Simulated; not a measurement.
# YNiC2 (Amm2): further runs

One crystal, YNiC2, is run at these levels: BLYP+D4, PBE; tasks: relaxation of cell and atoms, single point.

Everything below comes from runs of the program. Logs are shortened: lines on timing, memory, paths and dates and some standing lists are left out, and cuts for length are marked.

## (1) The crystal as given

It takes space group Amm2 (No. 38, orthorhombic). Conventional cell: a = 3.611 Å, b = 4.486 Å, c = 5.982 Å, α = 90.00°, β = 90.00°, γ = 90.00°. Y (site symmetry mm2) has 8 C at 2.64 to 2.67 Å and 6 Ni at 2.95 Å as nearest neighbours. Ni (site symmetry mm2) has 4 C at 1.93 to 1.98 Å as nearest neighbours. Around C (site symmetry m) lie 1 C at 1.37 Å.

The cell is a database's computed one.

## (2) Relaxation of cell and atoms, BLYP+D4, collinear spin, ferromagnetic start

Contents of input.yaml:

```yaml
crystal:
  lattice:
    - [3.61051776, 0.0, 0.0]
    - [0.0, 2.24279581, 2.99123466]
    - [0.0, -2.24279581, 2.99123466]
  atoms:
    - { symbol: "Y", position: [0.0, 0.00313647, 0.00313647] }
    - { symbol: Ni, position: [0.5, 0.61343209, 0.61343209], spin: 1.0 }
    - { symbol: C, position: [0.5, 0.15059106, 0.45584038] }
    - { symbol: C, position: [0.5, 0.45584038, 0.15059106] }
hamiltonian:
  xc: blyp
  pseudopotentials: { kind: paw }
  dispersion: d4
magnetization:
  spin_polarized: true
kpoints:
  mp_grid: { grid: [7, 8, 8] }
scf:
  occupations: { method: fermi_dirac, width: 0.05 }
output:
  forces: true
  stress: true
relax:
  f_tol: 0.01
  max_steps: 40
  cell: { stress_tol: 0.05 }
```

Potentials or basis: built-in PAW.

Run with:

```sh
> dft run input.yaml --threads 2 --pin off --max-ram 5632MiB --backend cpu --events-out ev --progress --plain --runs-dir out
```

The log of the run:

```text
Warning: RAYON_NUM_THREADS=2 ignored (pool sized by the plan → 2); use --threads N
Engine: dft, x86_64-unknown-linux-gnu
Pseudopotentials: kind: paw
Pseudopotential: Y, paw, valence charge 11, recommended cutoff 420 eV (normal), Y.paw
Pseudopotential: Ni, paw, valence charge 18, recommended cutoff 420 eV (normal), Ni.paw
Pseudopotential: C, paw, valence charge 4, recommended cutoff 420 eV (normal), C.paw
Functional definition: BLYP
  parameter beta = 0.0042
  parameter a = 0.04918
  parameter b = 0.132
  parameter c = 0.2533
  parameter d = 0.349
  exchange = b88_x(beta = beta)
  correlation = lyp_c(a = a, b = b, c = c, d = d)
Crystal: 4 atoms, lattice volume = 48.444 Å³
Basis set: ecut = 420 eV, 955 PW (Γ), exchange–correlation on 50×50×50 points (8 copies of the dense FFT grid, shifted against one another)
Bands: 23, of which v1, the nominal top of the filled ones, is band 19 counted from 1 (18 counted from 0)
Symmetry: 4 space group operations
Space group: Amm2 (ITA 38), of the structure as read, at distance tolerance 3.6e-5 Å
Magnetic group: BNS 38.187 (UNI 285), of the structure as read, at distance tolerance 3.6e-5 Å
k-points: 84 of 448 (time reversal used)
Non-local potential: Y, projectors of the file, l = 0: 3, l = 1: 2, l = 2: 2, l = 3: 1
Non-local potential: Ni, projectors of the file, l = 0: 3, l = 1: 2, l = 2: 3, l = 3: 1
Non-local potential: C, projectors of the file, l = 0: 2, l = 1: 2, l = 2: 1
PAW form: soft (Blöchl's): semilocal exchange-correlation on the pseudo side does not see the compensation charge
PAW frozen core: Y, regenerated for the run's functional, and the local potential with it (the file was generated under x = pbe(κ = 0.804, μ = 0.2195149727645171), c = pbe(β = 0.06672455060314922))
PAW frozen core: Ni, regenerated for the run's functional, and the local potential with it (the file was generated under x = pbe(κ = 0.804, μ = 0.2195149727645171), c = pbe(β = 0.06672455060314922))
PAW frozen core: C, regenerated for the run's functional, and the local potential with it (the file was generated under x = pbe(κ = 0.804, μ = 0.2195149727645171), c = pbe(β = 0.06672455060314922))
PAW one-centre angular grid: Y, 590 points (default); XC on 64 Gauss nodes
PAW one-centre angular grid: Ni, 590 points (default); XC on 64 Gauss nodes
PAW one-centre angular grid: C, 110 points (default); XC on 64 Gauss nodes
Initial density: superposition of atomic densities (chi_scale 0.1, normalization cell, long waves kept (reshape's long-wave potential 0.00 eV rms))
Starting moments: Σ|m| = 1 μB on 1 of 4 sites
Initial wavefunctions: pseudopotential atomic-orbital guess
Functional: x = b88, c = lyp
SCF iter   1: F=—  HF=-10217.614993 eV  |F-HF|=—  |Δ(HF+E_count)|=         —  Δρ=9.37e-2 (↑9.37e-2 ↓6.33e-2)  dr2=9.91e0  dr2_m=1.74e-1  M=0.546 μB ∫|m|=0.793 μB  β_m=0.30  ethr=3.10e-3  ⟨swp⟩=5.2  Hψ=14366  notcnv=0
Mixer restart at iter 1: flushing history
preconditioner: auto → Kerker (q_TF=auto, 2.608 Å⁻¹)  [metal: Δε(μ)=0.009 eV  Ē_g=11.994 eV  σ=0.050 eV  W_gap=0.04  n_scr=16 (ndim 8)  ℏωp=27.7 eV  f_vac=0.000  D(μ)=2.08/eV (n_scr^D=20)]
spin=Collinear: Kerker preconditioning applied to the charge; magnetization (m = ρ↑ − ρ↓) channel mixes plain (no charge-response kernel on spin).
SCF iter   2: F=—  HF=-10214.696149 eV  |F-HF|=—  |Δ(HF+E_count)|=    2.92e0  Δρ=5.14e-2 (↑2.63e-2 ↓5.14e-2)  dr2=1.52e0  dr2_m=2.72e-1  M=0.369 μB ∫|m|=0.614 μB  β_m=0.30  ethr=3.10e-3  ⟨swp⟩=2.9  Hψ=9304  notcnv=0  defer=3
SCF iter   3: F=—  HF=-10215.279028 eV  |F-HF|=—  |Δ(HF+E_count)|=   5.83e-1  Δρ=3.75e-2 (↑2.48e-2 ↓3.75e-2)  dr2=6.88e-1  dr2_m=2.66e-1  M=0.279 μB ∫|m|=0.524 μB  β_m=0.36  ethr=3.10e-3  ⟨swp⟩=2.0  Hψ=6863  notcnv=0  defer=4
SCF iter   4: F=—  HF=-10216.104901 eV  |F-HF|=—  |Δ(HF+E_count)|=   8.26e-1  Δρ=3.81e-2 (↑9.20e-3 ↓3.81e-2)  dr2=6.61e-1  dr2_m=1.69e-1  M=0.138 μB ∫|m|=0.319 μB  β_m=0.27  ethr=1.86e-3  ⟨swp⟩=2.6  Hψ=5858  notcnv=0  defer=4
SCF iter   5: F=—  HF=-10216.510967 eV  |F-HF|=—  |Δ(HF+E_count)|=   4.06e-1  Δρ=1.78e-2 (↑1.78e-2 ↓1.02e-2)  dr2=1.06e-1  dr2_m=6.50e-2  M=0.079 μB ∫|m|=0.202 μB  β_m=0.69  ethr=1.79e-3  ⟨swp⟩=2.8  Hψ=6393  notcnv=0  defer=4
SCF iter   6: F=—  HF=-10216.543245 eV  |F-HF|=—  |Δ(HF+E_count)|=         —  Δρ=7.96e-3 (↑5.91e-3 ↓7.96e-3)  dr2=5.96e-2  dr2_m=1.11e-3  M=-0.001 μB ∫|m|=0.009 μB  β_m=0.69  ethr=2.86e-4  ⟨swp⟩=2.7  Hψ=7554  notcnv=0  defer=2
Mixer restart at iter 6: flushing history
SCF iter   7: F=—  HF=-10216.577040 eV  |F-HF|=—  |Δ(HF+E_count)|=   3.38e-2  Δρ=7.28e-3 (↑7.28e-3 ↓6.85e-3)  dr2=5.17e-2  dr2_m=1.23e-4  M=-0.000 μB ∫|m|=0.005 μB  β_m=0.51  ethr=1.61e-4  ⟨swp⟩=2.1  Hψ=7947  notcnv=0  defer=2
SCF iter   8: F=—  HF=-10216.557299 eV  |F-HF|=—  |Δ(HF+E_count)|=   1.97e-2  Δρ=3.01e-3 (↑2.53e-3 ↓3.01e-3)  dr2=1.15e-2  dr2_m=1.09e-4  M=-0.000 μB ∫|m|=0.004 μB  β_m=0.56  ethr=1.40e-4  ⟨swp⟩=2.2  Hψ=8451  notcnv=0
[... 117 lines left out ...]
the starting moments were not kept: the SCF closed with an absolute magnetisation of 3.9e-8 μB, where they sum to 1 μB in size (1 site). That is at most 0.1 of that sum. Measured as dr2_m measures the in/out step, that magnetisation stands 7.1e-16 eV from none, at or under the dr2_threshold of 8.3e-9 eV: it is no larger than a step whose dr2_m would equal this threshold.
SCF 8 converged in 8 iterations: F = -10216.567031 eV  dr2 = 2.72e-9
relax step   8: F+E_penalty+E_count = -10216.56703139 eV  Δ(F+E_penalty+E_count) = -1.083e-7 eV  max|allowed force component| = 1.435e-3 eV/Å  Δτ_max = 0.0003 Å  P = -0.004 GPa  Ω = 48.608 Å³  energy of the carried Pulay correction = -3.279e-6 eV  (8 SCF iters, dr2 threshold 8.30e-9 eV, accepted)
iter 1 solved again at ethr=6.21e-8 eV; its pass at ethr=3.10e-3 eV (dr2=2.30e-5 eV) is discarded
SCF iter   1: F=—  HF=-10216.567039 eV  |F-HF|=—  |Δ(HF+E_count)|=         —  Δρ=8.30e-7 (↑8.30e-7 ↓8.27e-7)  dr2=2.62e-10  dr2_m=4.87e-14  M=0.000 μB ∫|m|=0.000 μB  β_m=0.65  ethr=6.21e-8  ⟨swp⟩=4.0  Hψ=28012  notcnv=0
eigensolver tolerance schedule: the retry pair's looser diagonalisation over-reported the residual by 87680.19 of it (diagonalisation noise at an unbounded share of the residual, at the tolerance the schedule requests for it); recorded, not acted on — ethr = c·dr2/N_el stays at c = 1.0e-1
preconditioner: auto → none  [metal: Δε(μ)=0.060 eV  Ē_g=11.801 eV  σ=0.050 eV  W_gap=0.29  n_scr=8 (ndim 8)  ℏωp=27.7 eV  f_vac=0.000  D(μ)=0.84/eV (n_scr^D=6)]
SCF iter   2: F=—  HF=-10216.567039 eV  |F-HF|=—  |Δ(HF+E_count)|=   2.41e-7  Δρ=1.20e-6 (↑1.20e-6 ↓1.20e-6)  dr2=1.70e-9  dr2_m=5.59e-15  M=0.000 μB ∫|m|=0.000 μB  β_m=0.30  ethr=1.00e-12  ⟨swp⟩=3.8  Hψ=10444  notcnv=0
SCF iter   3: F=—  HF=-10216.567039 eV  |F-HF|=—  |Δ(HF+E_count)|=  4.42e-10  Δρ=5.13e-7 (↑5.13e-7 ↓5.12e-7)  dr2=1.58e-10  dr2_m=9.53e-15  M=0.000 μB ∫|m|=0.000 μB  β_m=0.65  ethr=1.00e-12  ⟨swp⟩=2.0  Hψ=6805  notcnv=0
SCF iter   4: F=—  HF=-10216.567039 eV  |F-HF|=—  |Δ(HF+E_count)|=  3.66e-10  Δρ=1.63e-7 (↑1.63e-7 ↓1.63e-7)  dr2=1.81e-11  dr2_m=1.78e-15  M=-0.000 μB ∫|m|=0.000 μB  β_m=0.64  ethr=1.00e-12  ⟨swp⟩=2.0  Hψ=5400  notcnv=0
SCF iter   5: F=—  HF=-10216.567039 eV  |F-HF|=—  |Δ(HF+E_count)|=  7.46e-11  Δρ=1.05e-7 (↑1.05e-7 ↓1.04e-7)  dr2=1.06e-11  dr2_m=4.97e-16  M=-0.000 μB ∫|m|=0.000 μB  β_m=0.53  ethr=1.00e-12  ⟨swp⟩=1.0  Hψ=3868  notcnv=0
SCF iter   6: F=—  HF=-10216.567039 eV  |F-HF|=—  |Δ(HF+E_count)|=  3.64e-12  Δρ=6.68e-8 (↑6.68e-8 ↓6.59e-8)  dr2=4.33e-12  dr2_m=2.99e-16  M=-0.000 μB ∫|m|=0.000 μB  β_m=0.69  ethr=1.00e-12  ⟨swp⟩=1.0  Hψ=3864  notcnv=0
SCF iter   7: F=-10216.567039 eV  HF=-10216.567039 eV  |F-HF|=3.09e-11  |Δ(HF+E_count)|=  1.09e-11  Δρ=1.43e-7 (↑1.43e-7 ↓1.43e-7)  dr2=3.46e-11  dr2_m=4.32e-17  M=-0.000 μB ∫|m|=0.000 μB  ethr=1.00e-12  ⟨swp⟩=2.6  Hψ=11658  notcnv=0
the starting moments were not kept: the SCF closed with an absolute magnetisation of 5.8e-9 μB, where they sum to 1 μB in size (1 site). That is at most 0.1 of that sum. Measured as dr2_m measures the in/out step, that magnetisation stands 2.7e-17 eV from none, at or under the dr2_threshold of 4.0e-11 eV: it is no larger than a step whose dr2_m would equal this threshold.
SCF 9 converged in 7 iterations: F = -10216.567039 eV  dr2 = 3.46e-11
relax step   9: F+E_penalty+E_count = -10216.56703944 eV  Δ(F+E_penalty+E_count) = -8.045e-6 eV  max|allowed force component| = 1.426e-3 eV/Å  Δτ_max = 0.0000 Å  P = -0.004 GPa  Ω = 48.608 Å³  stress off target by 5.20e-3 GPa  SCF on the basis re-selected at this cell (its energy is not comparable with the rows above)  (7 SCF iters)
basis re-selected at this cell: Δ(F+E_penalty+E_count) = -8.045e-6 eV, ΔP = +0.000 GPa vs the last step (what re-selecting the basis moved, of the pressure what is left beyond the Pulay correction that the steps carried, after the strain that the cell walked since its last selection, with what the two solves' SCF thresholds leave and, on support functions, any second-order correction that the steps lacked; it is no measure of the basis error at this ecutwfc). This SCF's stress stands 5.20e-3 GPa from its target on what of the cell is left free (relax.cell.stress_tol is 5.00e-2 GPa) and its largest allowed force component is 1.43e-3 eV/Å (relax.f_tol is 1.00e-2 eV/Å): within both
SCF converged after 7 iterations
Magnetization: -0.0000 μB (18.5000 up, 18.5000 down)
Absolute magnetization: 0.0000 μB (∫|ρ↑−ρ↓|, with the PAW one-centre terms)
Spin contamination: 0.0000 ħ² per cell (⟨S²⟩ above its minimum at these occupations)
Per-site moments (μB) at R_I (Å): [(1.7292568583537667e-11, 1.0884486529251463), (-2.734634364452166e-9, 0.8008562332115062), (-2.2999472165773965e-11, 0.5621822718672663), (-2.299957029837339e-11, 0.5621822718672663)]
Free energy (F): -10216.567039 eV
Harris-Foulkes:  -10216.567039 eV  (|F-HF|=3.09e-11)
Internal energy: -10216.559497 eV  (E = F + TS)
E sigma→0 (E₀):  -10216.563268 eV
Entropy (-TS):   -0.007542 eV (-1.886 meV/atom)
Fermi energy:    14.473227 eV
--- Per-component energies (eV) ---
  E_band       = -390.008744
  E_kinetic    = 771.638521
  E_local      = -5245.474111  (includes V_loc(G=0)·N_el)
  E_nonlocal   = 734.566122
  E_hartree    = 2180.185913
  E_xc         = -351.255688
  E_vxc        = -423.029315  (∫ρ·V_xc dr)
  E_paw        = -4681.382723  (= ΣΔE_a)
  E_vpaw       = -588.082748  (= ΣTr[D̂ρ^β])
  E_aug_tail   = 0.000451  (compensation charges beyond the density's cutoff)
  E_ewald      = -3622.784486
  E_disp       = -2.138220  (pairwise vdW)
  E_core_change = 0.084723  (= ΣΔE_core)
  E_smearing   = -0.007542  (= −TS)
  E_closure    = -0.000000  (closes the sum)
  Σ components = -10216.567039   (vs F -10216.567039, Δ=0.00e0)
--- Forces (eV/Å), atoms counted from 1 ---
  atom   1  Y     -0.00000000     0.00000000     0.00142723
  atom   2  Ni     0.00000000     0.00000000     0.00036431
  atom   3  C     -0.00000000     0.00130936    -0.00089430
  atom   4  C     -0.00000000    -0.00130936    -0.00089430
  max |Σ_I F_I| component: 2.94e-6 eV/Å
--- Stress (GPa, compression-positive) ---
       -0.003648       0.000000       0.000000
        0.000000      -0.005203      -0.000000
        0.000000      -0.000000      -0.003191
  P = ⅓ Tr σ = -0.0040 GPa (-0.040 kbar)
--- Relaxed structure (7 steps of the walk, 7 accepted, 2 SCFs on fresh bases) ---
  F+E_penalty+E_count = -10216.56703944 eV   max|allowed force component| = 1.426e-3 eV/Å   (the final SCF, on the basis selected at the relaxed cell)
  cell:  # Å, volume = 48.6080 Å³
    - [3.5747364873043335, 0.0, 0.0]
    - [0.0, 2.2540630401853994, 3.0162516137255957]
    - [0.0, -2.2540630401853994, 3.0162516137255957]
  atoms:
    - { symbol: Y, position: [0.0, 0.0019608050438823313, 0.0019608050438823313] }
    - { symbol: Ni, position: [0.5, 0.6145300639895173, 0.6145300639895173] }
    - { symbol: C, position: [0.5, 0.15209795525097083, 0.4544111757156296] }
    - { symbol: C, position: [0.5, 0.4544111757156296, 0.15209795525097083] }
```

Wall time 91 s (2 threads of Intel Xeon 6975P-C (Granite Rapids), shared host); peak memory 0.56 GiB.

What came out:

| Quantity | Value |
| --- | --- |
| Free energy | -10216.5670 eV |
| Relaxed volume | 12.15 Å³/atom |
| Relaxed cell | a = 3.575 Å, b = 3.765 Å, c = 3.765 Å, α = 73.54°, β = 90.00°, γ = 90.00° |
| Space group after relaxing (to 0.05 Å) | Amm2 (No. 38) |
| Energy gained by relaxing | 2.1 meV/atom |
| Ionic steps | 9 |
| Pressure after relaxing | 0.0 GPa |
| Net moment | 0.00 μB per cell |
| Absolute moment | 0.00 μB per cell |

The path:
```csv
step,energy change (eV),largest force (eV/Å),volume (Å³)
1,0.0000,0.2358,48.44
2,-0.0053,0.1657,48.07
3,-0.0075,0.1041,48.44
4,-0.0078,0.0403,48.60
5,-0.0078,0.0271,48.61
6,-0.0079,0.0006,48.61
7,-0.0083,0.0008,48.61
8,-0.0083,0.0016,48.61
9,-0.0083,0.0016,48.61
```

Final structure:
```xyz
4
Lattice="3.5747 0.0000 0.0000 0.0000 2.2541 3.0163 0.0000 -2.2541 3.0163" Properties=species:S:1:pos:R:3 pbc="T T T"
Y     0.0000    0.0000    0.0118
Ni    1.7874    0.0000    3.7072
C     1.7874   -0.6814    1.8294
C     1.7874    0.6814    1.8294
```

Caveat: the plane-wave basis is chosen anew once the cell has moved, so the energies of steps on either side of that aren't comparable; the PAW data sets come from PBE, with cores solved anew for the run's functional, which leaves a small shift of forces and pressure; the starting moments weren't kept.

(Continued in part 2 of 2.)
